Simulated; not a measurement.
## MgCl$_{2}$, a database entry at a rescaled volume

```
CELL_PARAMETERS angstrom
3.65332 0.00000 0.00000
-1.82666 3.16387 0.00000
0.00000 0.00000 5.94706
ATOMIC_POSITIONS crystal
Cl 0.33330 0.66670 0.23000
Cl 0.66670 0.33330 0.77000
Mg 0.00000 0.00000 0.00000
```

Method: PBE, no spin polarisation; PAW, plane waves to 420 eV, 8×8×5 Γ-centred mesh, fermi-dirac occupations (width 0.0304 eV), atoms fixed.

**Electronic structure.** The gap is 5.49 eV, direct at the points sampled.
**Formation energy.** -1.90 eV an atom against the elements' usual phases (free molecules for gases, crystals otherwise, with no correction for O₂ or N₂), so it is bound against them; other compounds may still compete. Relaxing would lower it.
**Contacts.** Cl–Mg at 2.51 Å: least valence density 0.18 e/Å³ and ELF 0.05 there, a closed-shell (ionic or weak) contact. Both are smooth PAW fields, read partly inside the augmentation spheres.
**Forces.** Nearly at rest: the largest force is 0.010 eV/Å.

Origin: a database entry at a rescaled volume.

Timing: the run behind this (3 atoms in its input) took 13 s of wall time on one thread (processor not recorded). The program was a development build.
